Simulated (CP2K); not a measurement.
Runs of CP2K 2026.2 on Na. Symmetry: Im-3m, No. 229, cubic system. Conventional cell: a = 4.282 Å, b = 4.282 Å, c = 4.282 Å, α = 90.00°, β = 90.00°, γ = 90.00°. Na (site symmetry m-3m) is surrounded by 8 Na at 3.71 Å. 

```tsv
level	gap on the mesh (eV)	pressure (GPa)	relaxed volume (Å³/atom)
PBE	none	0.0	37.48
LDA	none	0.0	33.73
PBEsol	none	0.0	(a)
OLYP	none	0.0	40.89
```

Alike in all rows: task relaxation of cell and atoms; potentials or basis POTENTIAL_UZH Na GTH-PBE-q9; TZVP-MOLOPT-PBE-GTH basis; no spin polarisation; cell relaxed; k mesh 7 × 7 × 7; smearing fermi-dirac 0.05 eV.

Fill in the values left out.

(a) 36.78.

Caveats: the basis of atomic orbitals isn't converged, which shifts pressures, moduli and gaps; the run breaks the cell's symmetry a little; the potentials were made for another functional, which shifts forces and pressure (some runs).

A gap of «none» marks a metal or a gap under the smearing width.

Wall times: OLYP cell relaxation, 33 s; PBE cell relaxation, 38 s; LDA cell relaxation, 45 s; PBEsol cell relaxation, 45 s. They ran on one thread of Arm Neoverse V1. The times give a sense of scale, and aren't a controlled comparison. The hosts were shared with other jobs.
